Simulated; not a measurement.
Input, command and steps of a relaxation.

```yaml
crystal:
  lattice:
    - [3.3909761307, 0.0, 0.0]
    - [-1.6954880653, 2.9366714728, 0.0]
    - [0.0, 0.0, 9.3008384952]
  atoms:
    - { symbol: Ta, position: [0.6666666667, 0.3333333333, 0.5] }
    - { symbol: In, position: [0.3333333333, 0.6666666667, 0.0] }
    - { symbol: Se, position: [0.3333333333, 0.6666666667, 0.6810010434] }
    - { symbol: Se, position: [0.3333333333, 0.6666666667, 0.3189989566] }
basis:
  ecutwfc: 420
kpoints:
  mp_grid: { grid: [15, 15, 6] }
hamiltonian:
  xc: pbesol
scf:
  occupations: { method: gaussian, width: 0.1 }
output:
  forces: true
  stress: true
  eigenvalues: true
relax:
  adjacent_minimum: "off"
  f_tol: 0.005
  max_steps: 50
  cell: { stress_tol: 0.05 }
```

```bash
dft run input.yaml --threads 1 --pin off --max-ram 2560MiB --backend cpu --events-out ev --progress --plain --runs-dir out
```

The calculation used DFT PBEsol, scalar-relativistic, plane waves, PAW.

Of 6 frames 5 are shown, positions in Å and forces in eV/Å; the SCF threshold varies from step to step. Steps run on the plane waves of an earlier cell, with a Pulay correction in the pressure. The basis is chosen afresh for the last frame, the zero of the energies, and at times for earlier ones too; energy and pressure step there, also at an unchanged geometry. The mark taken_back stands on steps that the optimiser undid.

```xyz
4
Lattice="3.3910 0.0000 0.0000 -1.6955 2.9367 0.0000 0.0000 0.0000 9.3008" Properties=species:S:1:pos:R:3:forces:R:3 pbc="T T T" step=1 free_energy_over_end_meV_per_atom=0.89 pressure_GPa=-0.97
Ta    1.6955    0.9789    4.6504    0.0000    0.0000    0.0000
In    0.0000    1.9578    0.0000    0.0000    0.0000    0.0000
Se    0.0000    1.9578    6.3339    0.0000    0.0000   -0.2037
Se    0.0000    1.9578    2.9670    0.0000    0.0000    0.2037
4
Lattice="3.3830 0.0000 0.0000 -1.6915 2.9297 0.0000 0.0000 0.0000 9.2453" Properties=species:S:1:pos:R:3:forces:R:3 pbc="T T T" step=2 free_energy_over_end_meV_per_atom=1.20 pressure_GPa=0.94 taken_back
Ta    1.6915    0.9766    4.6227    0.0000    0.0000    0.0000
In    0.0000    1.9531    0.0000    0.0000    0.0000    0.0000
Se    0.0000    1.9531    6.2763    0.0000    0.0000    0.2830
Se    0.0000    1.9531    2.9690    0.0000    0.0000   -0.2830
4
Lattice="3.3830 0.0000 0.0000 -1.6915 2.9297 0.0000 0.0000 0.0000 9.2731" Properties=species:S:1:pos:R:3:forces:R:3 pbc="T T T" step=3 free_energy_over_end_meV_per_atom=-0.02 pressure_GPa=-0.02
Ta    1.6915    0.9766    4.6366    0.0000    0.0000    0.0000
In    0.0000    1.9532    0.0000    0.0000    0.0000    0.0000
Se    0.0000    1.9532    6.3092    0.0000    0.0000   -0.0075
Se    0.0000    1.9532    2.9639    0.0000    0.0000    0.0075
4
Lattice="3.3856 0.0000 0.0000 -1.6928 2.9320 0.0000 0.0000 0.0000 9.2640" Properties=species:S:1:pos:R:3:forces:R:3 pbc="T T T" step=4 free_energy_over_end_meV_per_atom=-0.03 pressure_GPa=-0.02
Ta    1.6928    0.9773    4.6320    0.0000    0.0000    0.0000
In    0.0000    1.9547    0.0000    0.0000    0.0000    0.0000
Se    0.0000    1.9547    6.3024    0.0000    0.0000    0.0077
Se    0.0000    1.9547    2.9617    0.0000    0.0000   -0.0077
4
Lattice="3.3842 0.0000 0.0000 -1.6921 2.9308 0.0000 0.0000 0.0000 9.2639" Properties=species:S:1:pos:R:3:forces:R:3 pbc="T T T" step=6 free_energy_over_end_meV_per_atom=0.00 pressure_GPa=0.00
Ta    1.6921    0.9769    4.6320    0.0000    0.0000    0.0000
In    0.0000    1.9539    0.0000    0.0000    0.0000    0.0000
Se    0.0000    1.9539    6.3033    0.0000    0.0000    0.0000
Se    0.0000    1.9539    2.9607    0.0000    0.0000    0.0000
```

It took 2.6 min on 1 thread of Arm Neoverse V2, on a shared host, peak memory 0.55 GiB.

Spin–orbit coupling is left out, which can shift energies with elements as heavy as these.